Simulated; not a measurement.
Sr2HN: the effect of exact exchange

The system is Sr2HN.

```
CELL_PARAMETERS angstrom
1.90675 1.10086 6.30226
-1.90675 1.10086 6.30226
0.00000 -2.20172 6.30226
ATOMIC_POSITIONS crystal
Sr 0.23874 0.23874 0.23874
Sr 0.76126 0.76126 0.76126
N 0.50000 0.50000 0.50000
H 0.00000 0.00000 0.00000
```

The cell comes from a database or a generator and needn't be the stable form of this composition.

Alike in all runs:

- Program: an electronic-structure code
- Task: single point
- Functional: HSE06 form with a typed share of exact exchange
- Potentials or basis: built-in PAW
- Cutoff: 420 eV (not typed: the program's choice for these potentials)
- k mesh: 4 × 4 × 4
- Occupations: fermi-dirac, width 0.05 eV
- Spin: no spin polarisation

```csv
exact exchange,gap on the mesh (eV),pressure (GPa),largest force (eV/Å)
0.05,1.99,0.2,0.03
0.1,2.17,0.0,0.07
0.15,2.34,-0.2,0.11
0.2,2.53,-0.4,0.15
0.25,2.71,-0.6,0.19
0.3,2.90,-0.8,0.23
0.4,?,?,?
0.5,3.70,-1.6,0.38
```

Task: What does the run with exact exchange 0.4 give?

Result: gap on the mesh 3.29 eV; pressure -1.2 GPa; largest force 0.31 eV/Å.

Worked out: A parabola through the other rows of the gap on the mesh, of slope 3.99 eV per unit of exact exchange there, gives 3.29 eV, against the run's 3.29. A straight line through the other rows of the pressure, of slope -4 GPa per unit of exact exchange, gives -1.2 GPa, against the run's -1.2. A straight line through the other rows of the largest force, of slope 0.779 eV/Å per unit of exact exchange, gives 0.30 eV/Å, against the run's 0.31.

Caveats: all runs use coarse meshes; the PAW data sets come from PBE, with cores solved anew for the run's functional, which leaves a small shift of forces and pressure; the thresholds are loose for stress.

A k mesh can miss the band edges.

Cost: 8 timed runs behind this (inputs of 4 atoms) took 34 to 50 s of wall time each (median 39 s), on 2 threads of Intel Xeon at 2.7 GHz. Launch command: `dft run input.yaml --threads 2 --pin off --max-ram 5632MiB --backend cpu --events-out ev --progress --plain --runs-dir out`. The hosts were shared with other jobs. The program was a development build.
